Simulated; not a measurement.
# TiS2: response to strain

Aim: deform TiS2 (zz strain of +2 %) and compute stress, forces and field gradients with LAPW, PAW and all-electron datasets made for the crystal.

Program: an electronic-structure code. Level of theory: DFT LDA, scalar-relativistic. These are calculated values, not measurements.

## (1) The system as given

It takes space group P-3m1 (No. 164, trigonal). The conventional cell has a = 3.412 Å, b = 3.412 Å, c = 5.695 Å, α = 90.00°, β = 90.00°, γ = 120.00°. Ti (site symmetry -3m) is surrounded by 6 S at 2.43 Å. S (site symmetry 3m) has 3 Ti at 2.43 Å as nearest neighbours.

Coordinates:

```
Ti S
1.0
     3.41200    0.00000    0.00000
    -1.70600    2.95488    0.00000
     0.00000    0.00000    5.69500
Ti S
1 2
Direct
  0.00000 0.00000 0.00000
  0.33333 0.66667 0.25000
  0.66667 0.33333 0.75000
```

Atoms are numbered in the order of the input: Ti1, S2, S3.

## (2) After the deformation

Space group P-3m1 before, P-3m1 after.

## (3) All-electron LAPW

Input file input.yaml:

```yaml
crystal:
  lattice:
    - [3.4120005726, 0.0, 0.0]
    - [-1.7060002863, 2.9548791736, 0.0]
    - [0.0, 0.0, 5.8089]
  atoms:
    - { symbol: Ti, position: [0.0, 0.0, 0.0] }
    - { symbol: S, position: [0.3333333333, 0.6666666667, 0.25] }
    - { symbol: S, position: [0.6666666667, 0.3333333333, 0.75] }
kpoints:
  mp_grid: { grid: [12, 12, 7] }
  band_path:
    path:
      - [0.0, 0.0, 0.0]
      - [0.5, 0.0, 0.0]
      - [0.3333333333, 0.3333333333, 0.0]
      - [0.0, 0.0, 0.0]
      - [0.0, 0.0, 0.5]
      - [0.5, 0.0, 0.5]
      - [0.3333333333, 0.3333333333, 0.5]
      - [0.0, 0.0, 0.5]
      - [0.5, 0.0, 0.5]
    npoints: 5
scf:
  occupations: { method: fermi_dirac, width: 0.05 }
hamiltonian:
  xc: lda
  pseudopotentials: { kind: all_electron, lapw: { basis_error: 0.001 } }
output:
  forces: true
  stress: true
  eigenvalues: true
```

Command:

```bash
$ dft run input.yaml --threads 1 --pin off --max-ram 4096MiB --backend cpu --events-out ev --progress --plain --runs-dir out
```

Output:

```text
LAPW: plane waves up to 8.050 Å⁻¹, error target 1.0e-3 eV per atom; small_component_spin mean_spin; S in spheres of 1.098 Å, 14 of its electrons in bands, Dirac shells []; Ti in spheres of 1.349 Å, 12 of its electrons in bands, Dirac shells []
Engine: dft
Pseudopotentials: kind: all_electron
Pseudopotential: Ti, LAPW, valence charge 12, Koelling and Harmon's equation, gaussian nucleus
Pseudopotential: S, LAPW, valence charge 14, Koelling and Harmon's equation, gaussian nucleus
Functional definition: SPW92
  exchange = slater_x
  correlation = pw_c
Crystal: 3 atoms, lattice volume = 58.566 Å³
Basis set: ecut = 246.87497140570326 eV, 549 PW (Γ), exchange–correlation at level 2
Bands: 24, of which v1, the nominal top of the filled ones, is band 20 counted from 1 (19 counted from 0)
Symmetry: 12 space group operations
Space group: P-3m1 (ITA 164), of the structure as read, at distance tolerance 3.9e-5 Å
k-points: 112 of 1008
Non-local potential: Ti, projectors of the file, none
Non-local potential: S, projectors of the file, none
Initial density: superposition of atomic densities (chi_scale 0.1, normalization cell, long waves kept (reshape's long-wave potential 0.11 eV rms))
Initial wavefunctions: plane waves of lowest kinetic energy (no species holds an atomic orbital)
Functional: x = slater, c = lda
iter 1 solved again at ethr=4.16e-3 eV; its pass at ethr=1.00e-1 eV (dr2=1.66e0 eV) is discarded
SCF iter   1: F=—  HF=-44849.341247 eV  |F-HF|=—  |Δ(HF+E_count)|=         —  Δρ=4.71e-2  dr2=1.66e0  ethr=4.16e-3  ⟨swp⟩=2.0  Hψ=19413  notcnv=0
preconditioner: auto → Resta (q_TF=auto, 2.560 Å⁻¹)  ε∞=7.4  [insulator: Δε(μ)=0.637 eV  Ē_g=7.667 eV  σ=0.050 eV  W_gap=1.00  n_scr=22 (ndim 8)  ℏωp=19.4 eV  f_vac=0.020  D(μ)=0.00/eV (n_scr^D=0)  ε∞_Penn≈7.4]
SCF iter   2: F=—  HF=-44849.605393 eV  |F-HF|=—  |Δ(HF+E_count)|=   2.64e-1  Δρ=5.92e-2  dr2=6.83e0  ethr=4.16e-3  ⟨swp⟩=3.0  Hψ=8856  notcnv=0  recentre
preconditioner: auto → LDOS  [metal: Δε(μ)=0.023 eV  Ē_g=6.043 eV  σ=0.050 eV  W_gap=0.12  n_scr=22 (ndim 8)  ℏωp=19.4 eV  f_vac=0.020  D(μ)=1.62/eV (n_scr^D=10)  β→1.0]
SCF iter   3: F=—  HF=-44848.760906 eV  |F-HF|=—  |Δ(HF+E_count)|=   8.44e-1  Δρ=2.84e-2  dr2=6.18e-1  ethr=4.16e-3  ⟨swp⟩=3.0  Hψ=8149  notcnv=0
iter 4 solved again at ethr=4.14e-5 eV; its pass at ethr=1.55e-3 eV (dr2=1.66e-2 eV) is discarded
SCF iter   4: F=—  HF=-44848.513162 eV  |F-HF|=—  |Δ(HF+E_count)|=   2.48e-1  Δρ=3.03e-3  dr2=1.56e-2  ethr=4.14e-5  ⟨swp⟩=2.5  Hψ=13975  notcnv=0
SCF iter   5: F=—  HF=-44848.511145 eV  |F-HF|=—  |Δ(HF+E_count)|=         —  Δρ=8.06e-4  dr2=7.00e-4  ethr=3.90e-5  ⟨swp⟩=3.0  Hψ=7910  notcnv=0
the basis was enlarged: its passes take 162.5 KiB over the memory plan, 1 of 1 planned eigensolver slots
SCF iter   6: F=—  HF=-44848.510795 eV  |F-HF|=—  |Δ(HF+E_count)|=   3.51e-4  Δρ=1.49e-4  dr2=1.20e-5  ethr=1.75e-6  ⟨swp⟩=2.1  Hψ=7671  notcnv=0
SCF iter   7: F=—  HF=-44848.510791 eV  |F-HF|=—  |Δ(HF+E_count)|=   3.38e-6  Δρ=5.07e-5  dr2=3.13e-6  ethr=2.99e-8  ⟨swp⟩=3.0  Hψ=8196  notcnv=0
SCF iter   8: F=—  HF=-44848.510791 eV  |F-HF|=—  |Δ(HF+E_count)|=   6.13e-7  Δρ=1.66e-5  dr2=3.63e-7  ethr=7.83e-9  ⟨swp⟩=2.0  Hψ=7655  notcnv=0
SCF iter   9: F=-44848.510791 eV  HF=-44848.510791 eV  |F-HF|=2.57e-8  |Δ(HF+E_count)|=   9.55e-8  Δρ=2.90e-6  dr2=1.09e-8  ethr=9.08e-10  ⟨swp⟩=2.0  Hψ=7655  notcnv=0
SCF 1 converged in 9 iterations: F = -44848.510791 eV  dr2 = 1.09e-8
NSCF: frozen V_eff on 41 k-points
SCF converged after 9 iterations
Free energy (F): -44848.510791 eV
Harris-Foulkes:  -44848.510791 eV  (|F-HF|=2.57e-8)
Internal energy: -44848.506755 eV  (E = F + TS)
E sigma→0 (E₀):  -44848.508773 eV
Entropy (-TS):   -0.004036 eV (-1.345 meV/atom)
Fermi energy:    7.932696 eV
--- Per-component energies (eV) ---
  E_band       = -2692.602904
  E_kinetic    = 45127.566676
  E_xc         = -2425.288842
  E_electrostatic = -87550.784589  (all electrons and nuclei)
  E_smearing   = -0.004036  (= −TS)
  E_closure    = 0.000000  (closes the sum)
  E_atoms      = -44827.659877  (free atoms, spherical and without spin; not in F)
  Σ components = -44848.510791   (vs F -44848.510791, Δ=0.00e0)
  Basis errors (estimates in eV, not in F): energy 3.8e-4 per atom: plane waves 3.5e-4 (2.1e-4 summed), levels above the bands 1.4e-28, relativity 3.0e-9, radial functions 3.0e-5, core shells 1.9e-7; eigenvalues (radial functions only) 1.8e-6; not estimated: angular momenta, meshes, grids; target (lapw.basis_error) 1.0e-3; muffin-tin radii S 1.098 Å, Ti 1.349 Å
--- Forces (eV/Å), atoms counted from 1 ---
  atom   1  Ti     0.00000000    -0.00000000     0.00000000
  atom   2  S     -0.00000000     0.00000000    -0.74917116
  atom   3  S      0.00000000    -0.00000000     0.74917116
  max |Σ_I F_I| component: 1.39e-17 eV/Å
--- Stress (GPa, compression-positive) ---
       -7.794181       0.000000      -0.000000
        0.000000      -7.794181       0.000000
       -0.000000      -0.000000      -7.975124
  P = ⅓ Tr σ = -7.8545 GPa (-78.545 kbar)
--- Band table (eV; the first three rows and the last of 112) ---
  k-point 0: bands = ["-196.1353", "-196.1353", "-141.8371", "-141.8371", "-141.8371", "-141.8371", "-141.8269", "-141.8269", "-49.0391", "-25.5753", "-25.5342", "-25.5342", "-5.5999", "-4.0214", "2.7143", "5.3823", "5.3823", "7.8813", "8.1330", "8.1330", "8.4566", "8.4566", "8.7567", "11.3733"]
  k-point 1: bands = ["-196.1353", "-196.1353", "-141.8371", "-141.8371", "-141.8370", "-141.8370", "-141.8269", "-141.8268", "-49.0391", "-25.5753", "-25.5342", "-25.5342", "-5.5525", "-4.1071", "2.9001", "5.3896", "5.3896", "7.3877", "8.1016", "8.1016", "8.4540", "8.4540", "8.9966", "11.4237"]
  k-point 2: bands = ["-196.1353", "-196.1353", "-141.8371", "-141.8371", "-141.8370", "-141.8370", "-141.8268", "-141.8268", "-49.0391", "-25.5753", "-25.5342", "-25.5342", "-5.4235", "-4.3183", "3.4022", "5.4065", "5.4065", "6.5035", "8.0336", "8.0336", "8.4475", "8.4475", "9.2384", "11.5371"]
  k-point 111: bands = ["-196.1353", "-196.1353", "-141.8371", "-141.8370", "-141.8370", "-141.8370", "-141.8268", "-141.8268", "-49.0250", "-25.6245", "-25.6245", "-25.5462", "-3.7365", "-3.7365", "3.7160", "3.7160", "4.1736", "5.0460", "5.7893", "5.7893", "9.1485", "9.3926", "9.3926", "11.5285"]
```

Wall time 48 s (1 thread of Arm Neoverse V1, shared host); peak memory 0.54 GiB.

Read from it: pressure -7.85 GPa; no gap; largest force 0.749 eV/Å.

## (4) PAW on the default files

Input file input.yaml:

```yaml
crystal:
  lattice:
    - [3.4120005726, 0.0, 0.0]
    - [-1.7060002863, 2.9548791736, 0.0]
    - [0.0, 0.0, 5.8089]
  atoms:
    - { symbol: Ti, position: [0.0, 0.0, 0.0] }
    - { symbol: S, position: [0.3333333333, 0.6666666667, 0.25] }
    - { symbol: S, position: [0.6666666667, 0.3333333333, 0.75] }
kpoints:
  mp_grid: { grid: [12, 12, 7] }
scf:
  occupations: { method: fermi_dirac, width: 0.05 }
hamiltonian:
  xc: lda
  pseudopotentials: { kind: paw }
output:
  forces: true
  stress: true
  eigenvalues: true
  efg: { contact_densities: true }
  write_density: true
  write_potential: true
  elf: true
  volumetric_format: npy
```

Command:

```bash
$ dft run input.yaml --threads 1 --pin off --max-ram 4096MiB --backend cpu --events-out ev --progress --plain --runs-dir out
```

Output:

```text
[... 1 set-up line as earlier in the session ...]
Pseudopotentials: kind: paw
Pseudopotential: Ti, paw, valence charge 12, recommended cutoff 420 eV (normal)
Pseudopotential: S, paw, valence charge 6, recommended cutoff 420 eV (normal)
[... 3 set-up lines as earlier in the session ...]
Crystal: 3 atoms, lattice volume = 58.566 Å³
Basis set: ecut = 420 eV, 1135 PW (Γ)
Bands: 16, of which v1, the nominal top of the filled ones, is band 12 counted from 1 (11 counted from 0)
[... 2 set-up lines as earlier in the session ...]
k-points: 112 of 1008
Non-local potential: Ti, projectors of the file, l = 0: 3, l = 1: 2, l = 2: 3, l = 3: 1
Non-local potential: S, projectors of the file, l = 0: 2, l = 1: 2, l = 2: 2
PAW form: soft (Blöchl's): semilocal exchange-correlation on the pseudo side does not see the compensation charge
PAW frozen core: Ti, regenerated for the run's functional, and the local potential with it (the file was generated under x = pbe(κ = 0.804, μ = 0.2195149727645171), c = pbe(β = 0.06672455060314922))
PAW frozen core: S, regenerated for the run's functional, and the local potential with it (the file was generated under x = pbe(κ = 0.804, μ = 0.2195149727645171), c = pbe(β = 0.06672455060314922))
PAW one-centre angular grid: Ti, 590 points (default); XC on 64 Gauss nodes
PAW one-centre angular grid: S, 110 points (default); XC on 64 Gauss nodes
Initial density: superposition of atomic densities (neutral atoms: chi_scale 0, normalization atom), corrected by the library's trained network
Initial wavefunctions: pseudopotential atomic-orbital guess
[... 1 set-up line as earlier in the session ...]
SCF iter   1: F=—  HF=-4193.366460 eV  |F-HF|=—  |Δ(HF+E_count)|=         —  Δρ=7.12e-3  dr2=4.80e-2  ethr=1.77e-3  ⟨swp⟩=5.1  Hψ=9627  notcnv=0
preconditioner: auto → Kerker (q_TF=auto, 2.351 Å⁻¹)  [metal: Δε(μ)=0.011 eV  Ē_g=6.782 eV  σ=0.050 eV  W_gap=0.06  n_scr=10 (ndim 8)  ℏωp=19.4 eV  f_vac=0.009  D(μ)=0.52/eV (n_scr^D=2)]
SCF iter   2: F=—  HF=-4193.362295 eV  |F-HF|=—  |Δ(HF+E_count)|=   4.17e-3  Δρ=4.40e-3  dr2=1.85e-2  ethr=2.00e-4  ⟨swp⟩=1.0  Hψ=2689  notcnv=0
SCF iter   3: F=—  HF=-4193.359972 eV  |F-HF|=—  |Δ(HF+E_count)|=   2.32e-3  Δρ=3.10e-4  dr2=7.45e-5  ethr=7.73e-5  ⟨swp⟩=1.7  Hψ=1919  notcnv=0
SCF iter   4: F=—  HF=-4193.359975 eV  |F-HF|=—  |Δ(HF+E_count)|=   2.38e-6  Δρ=1.16e-4  dr2=1.58e-5  ethr=3.11e-7  ⟨swp⟩=2.0  Hψ=2659  notcnv=0
SCF iter   5: F=—  HF=-4193.359975 eV  |F-HF|=—  |Δ(HF+E_count)|=   1.12e-7  Δρ=3.83e-5  dr2=4.01e-6  ethr=6.57e-8  ⟨swp⟩=2.5  Hψ=2618  notcnv=0
SCF iter   6: F=-4193.359974 eV  HF=-4193.359974 eV  |F-HF|=3.44e-8  |Δ(HF+E_count)|=   3.77e-7  Δρ=8.33e-6  dr2=7.86e-8  ethr=4.17e-10  ⟨swp⟩=6.8  Hψ=11211  notcnv=0
SCF 1 converged in 6 iterations: F = -4193.359974 eV  dr2 = 7.86e-8
SCF converged after 6 iterations
Free energy (F): -4193.359974 eV
Harris-Foulkes:  -4193.359974 eV  (|F-HF|=3.44e-8)
Internal energy: -4193.355933 eV  (E = F + TS)
E sigma→0 (E₀):  -4193.357954 eV
Entropy (-TS):   -0.004041 eV (-1.347 meV/atom)
Fermi energy:    7.226360 eV
--- Per-component energies (eV) ---
  E_band       = -223.073390
  E_kinetic    = 483.351628
  E_local      = -1601.587105  (includes V_loc(G=0)·N_el)
  E_nonlocal   = 68.651899
  E_hartree    = 651.769225
  E_xc         = -288.936695
  E_vxc        = -296.780149  (∫ρ·V_xc dr)
  E_paw        = -2135.037650  (= ΣΔE_a)
  E_vpaw       = -180.252688  (= ΣTr[D̂ρ^β])
  E_aug_tail   = 0.000112  (compensation charges beyond the density's cutoff)
  E_ewald      = -1372.199693
  E_core_change = 0.632345  (= ΣΔE_core)
  E_smearing   = -0.004041  (= −TS)
  E_closure    = -0.000000  (closes the sum)
  Σ components = -4193.359974   (vs F -4193.359974, Δ=0.00e0)
--- Forces (eV/Å), atoms counted from 1 ---
  atom   1  Ti    -0.00000000     0.00000000     0.00000000
  atom   2  S     -0.00000000    -0.00000000    -0.75150259
  atom   3  S      0.00000000     0.00000000     0.75150259
  max |Σ_I F_I| component: 9.25e-18 eV/Å
--- Stress (GPa, compression-positive) ---
       -7.817655       0.000000      -0.000000
        0.000000      -7.817655      -0.000000
        0.000000      -0.000000      -8.000884
  P = ⅓ Tr σ = -7.8787 GPa (-78.787 kbar)
--- PAW observables at the nuclei: V_zz in 10²¹ V/m², potentials from the cell's mean, atoms counted from 1 ---
  atom   1  Ti V_zz =    -2.279478   η = 0.0000   by run symmetry: allowed
            electrostatic potential = -2524.601839 V   contact ρ = 56420.197512 e/Å³
  atom   2  S  V_zz =    -1.235289   η = 0.0000   by run symmetry: allowed
            electrostatic potential = -1633.628901 V   contact ρ = 19606.959375 e/Å³
  atom   3  S  V_zz =    -1.235289   η = 0.0000   by run symmetry: allowed
            electrostatic potential = -1633.628901 V   contact ρ = 19606.959375 e/Å³
--- Band table (eV; the first three rows and the last of 112) ---
  k-point 0: bands = ["-49.7560", "-26.2876", "-26.2472", "-26.2472", "-6.3085", "-4.7291", "2.0088", "4.6758", "4.6758", "7.1753", "7.4266", "7.4266", "7.7491", "7.7491", "8.0496", "10.6658"]
  k-point 1: bands = ["-49.7560", "-26.2876", "-26.2472", "-26.2472", "-6.2610", "-4.8147", "2.1946", "4.6832", "4.6832", "6.6814", "7.3952", "7.3952", "7.7465", "7.7465", "8.2899", "10.7161"]
  k-point 2: bands = ["-49.7560", "-26.2876", "-26.2472", "-26.2472", "-6.1321", "-5.0258", "2.6969", "4.7001", "4.7001", "5.7969", "7.3272", "7.3272", "7.7400", "7.7400", "8.5319", "10.8294"]
  k-point 111: bands = ["-49.7421", "-26.3373", "-26.3373", "-26.2586", "-4.4440", "-4.4440", "3.0095", "3.0095", "3.4670", "4.3391", "5.0842", "5.0842", "8.4406", "8.6846", "8.6846", "10.8197"]
```

Run time: 8.5 s. Hardware: 1 thread of Arm Neoverse V1, shared host; peak memory 0.41 GiB.

Result: pressure -7.88 GPa; no gap; largest force 0.752 eV/Å; Vzz Ti1 -2.28 (η = 0.00), S2 -1.24 (η = 0.00) (10²¹ V/m²).

Density in a lattice plane of the grid's cell (edges 3.41 and 5.81 Å, at 0.000 of the third edge), which holds Ti.

Values in e/Å³, 12 rows by 8 columns:
```
 5.54  2.91  0.47  0.23  0.23  0.23  0.47  2.91
 0.32  0.28  0.27  0.35  0.41  0.35  0.27  0.28
 0.10  0.13  0.23  0.39  0.49  0.39  0.23  0.13
 0.05  0.07  0.14  0.25  0.32  0.25  0.14  0.07
 0.02  0.03  0.06  0.10  0.13  0.10  0.06  0.03
 0.01  0.02  0.03  0.05  0.06  0.05  0.03  0.02
 0.02  0.03  0.06  0.10  0.13  0.10  0.06  0.03
 0.05  0.07  0.14  0.25  0.32  0.25  0.14  0.07
 0.10  0.13  0.23  0.39  0.49  0.39  0.23  0.13
 0.32  0.28  0.27  0.35  0.41  0.35  0.27  0.28
 5.54  2.91  0.47  0.23  0.23  0.23  0.47  2.91
10.09  6.67  0.87  0.18  0.15  0.18  0.87  6.67
```
Columns run along the first of these edges and rows up along the second, over one cell in 8 and 12 even steps from the bottom left corner. Atoms in the plane (fractional): Ti at (0.00, 0.00).

ELF in the same plane.

Ten even steps from '0' (0.00) to '9' (0.79):
```
35751134311575
77522467642257
22224789874222
00147999997410
01258999998521
01257999997521
00136899986310
00013567653100
00001122211000
00000000000000
00001122211000
00013567653100
00136899986310
01257999997521
01258999998521
00147999997410
22224789874222
77522467642257
35751134311575
02751122211572
```
Columns run along the first of these edges and rows up along the second, over one cell in 14 and 20 even steps from the bottom left corner. Atoms in the plane (fractional): Ti at (0.00, 0.00).

Both are smooth fields of the valence electrons: close to the nuclei they are not physical.

Outside the cores ELF peaks at 0.92 beside S, off the lines to its neighbours, 0.9 Å from S.

(Part 1 of 2 ends here.)
